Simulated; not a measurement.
**Response of Sn to small distortions**

```yaml
crystal:
  lattice:
    - [-1.89465, 1.89465, 1.89465]
    - [1.89465, -1.89465, 1.89465]
    - [1.89465, 1.89465, -1.89465]
  atoms:
    - { symbol: Sn, position: [0.00000, 0.00000, 0.00000] }
```

The cell is the one relaxed in the Materials Project (mp-7162), not relaxed further here; entries there can be hypothetical.

Spin–orbit coupling is left out, though it moves levels of the heavy atoms by tenths of an eV or more.

Method: DFT, r2SCAN, all-electron LAPW, scalar-relativistic.

Numerical set-up: a Γ-centred 14×14×14 k mesh, Fermi–Dirac smearing of 0.08 eV, basis error target 0.5 meV/atom, no spin polarisation.

The unchanged cell is at -0.52 GPa.

In a metal, stresses and small energies carry noise from the k mesh.

x, y and z are the Cartesian axes of the cell as listed; fractional coordinates follow a strain, and an engineering shear is twice the off-diagonal strain component.

With xy engineering shear strain of -2 %: energy change +1 meV/atom; stress change (xx, yy, zz, yz, xz, xy) 0.00, 0.00, 0.07, 0.00, 0.00, 0.68 GPa, compression positive.

(1) With this change (xy engineering shear strain of +1.5 %), what becomes of the energy and stress?

## Answers

(1) Energy change under 1 meV/atom; stress change (xx, yy, zz, yz, xz, xy) 0.00, 0.00, 0.04, 0.00, 0.00, -0.52 GPa, compression positive.

Cost: 3 timed runs behind this took 14 to 35 s of wall time each, on one thread (processor not recorded). The program was a development build.
